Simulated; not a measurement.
**CrSe2 (P-3m1): which magnetic order lies lowest**

The task here is to estimate one member of a computed series from the others.

Method: DFT PBE, scalar-relativistic, plane waves, PAW.

The runs add the D3(BJ) dispersion term to the functional named.

### The structure to begin with

Symmetry: P-3m1, No. 164, trigonal system. Conventional cell: a = 3.514 Å, b = 3.514 Å, c = 5.486 Å, α = 90.00°, β = 90.00°, γ = 120.00°. Cr (site symmetry -3m) has 6 Se at 2.49 Å as nearest neighbours. Around Se (site symmetry 3m) lie 3 Cr at 2.49 Å.

Structure file:

```cif
data_structure
_symmetry_space_group_name_H-M 'P-3m1'
_symmetry_Int_Tables_number 164
_cell_length_a 3.5139
_cell_length_b 3.5139
_cell_length_c 5.4856
_cell_angle_alpha 90.000
_cell_angle_beta 90.000
_cell_angle_gamma 120.000
_cell_volume 58.66
loop_
_atom_site_label
_atom_site_type_symbol
_atom_site_symmetry_multiplicity
_atom_site_Wyckoff_symbol
_atom_site_fract_x
_atom_site_fract_y
_atom_site_fract_z
_atom_site_occupancy
Cr1 Cr 1 a 0.00000 0.00000 0.00000 1
Se1 Se 2 d 0.66667 0.33333 0.73817 1
```

An earlier run at PBE left this cell at 19.553 Å³/atom and 0.00 GPa (12×12×6 mesh).

Set-up of the first run:

File input.yaml:

```yaml
crystal:
  lattice:
    - [3.5139466953, 0.0, 0.0]
    - [-1.7569733477, 3.0431671057, 0.0]
    - [0.0, 0.0, 10.9712126245]
  atoms:
    - { symbol: Cr, position: [0.0, 0.0, 0.0], spin: 2.0 }
    - { symbol: Se, position: [0.6666666667, 0.3333333333, 0.3690869789] }
    - { symbol: Se, position: [0.3333333333, 0.6666666667, 0.1309130211] }
    - { symbol: Cr, position: [0.0, 0.0, 0.5], spin: 2.0 }
    - { symbol: Se, position: [0.6666666667, 0.3333333333, 0.8690869789] }
    - { symbol: Se, position: [0.3333333333, 0.6666666667, 0.6309130211] }
basis:
  ecutwfc: 420
  ecutrho_ratio: 4
kpoints:
  mp_grid: { grid: [8, 8, 4] }
hamiltonian:
  xc: pbe
  dispersion: d3bj
scf:
  occupations: { method: gaussian, width: 0.05 }
  lower_state_search: "off"
output:
  forces: true
  stress: true
  eigenvalues: true
  populations: true
magnetization:
  spin_polarized: true
```

On the command line:

```bash
$ dft run input.yaml --threads 2 --pin off --max-ram 5120MiB --backend cpu --events-out ev --progress --plain --runs-dir out
```

Steps of the session up to this table: Ferromagnetic, larger cell; Antiferromagnetic, propagation vector (0, 0, 1/2); Antiferromagnetic, propagation vector (0, 1/2, 0); Antiferromagnetic, propagation vector (0, 1/2, 1/2).

One table of the session follows, with a row left open; its other results are not shown here.

It belongs to the step «The orders side by side». 

```
                                              order  above the lowest (meV/atom)  largest moment (μB)
                                      ferromagnetic                          0.0                 2.40
  antiferromagnetic, propagation vector (0, 0, 1/2)                          8.1                 2.44
  antiferromagnetic, propagation vector (0, 1/2, 0)                            ?                    ?
antiferromagnetic, propagation vector (0, 1/2, 1/2)                         23.4                 2.29
```

Q: Estimate the row for antiferromagnetic, propagation vector (0, 1/2, 0) from the others.

As computed: above the lowest (meV/atom): 20.5; largest moment (μB): 2.29. In the column «above the lowest (meV/atom)» it lies between antiferromagnetic, propagation vector (0, 0, 1/2) (8.1) and antiferromagnetic, propagation vector (0, 1/2, 1/2) (23.4).

The first row is the run of the earlier session that started with parallel moments (-4772.8808 eV/atom).

Caveats from the session: Only these orders were tried, at zero temperature; the one found in experiment may not be among them. Warnings in the runs' records: dispersion switch in reach, relaxed geometry near dispersion switch.

Wall times, where recorded: PBE+D3(BJ) single point (6 runs, 6 atoms), 2.1 to 8.8 min each; PBE+D3(BJ) cell relaxation (2 runs, 3 to 6 atoms), 15 min each. They ran on 2 threads of Intel Xeon at 2.5 GHz (Skylake/Cascade Lake). This isn't a like-for-like benchmark. The hosts were shared, and the program was a development build.
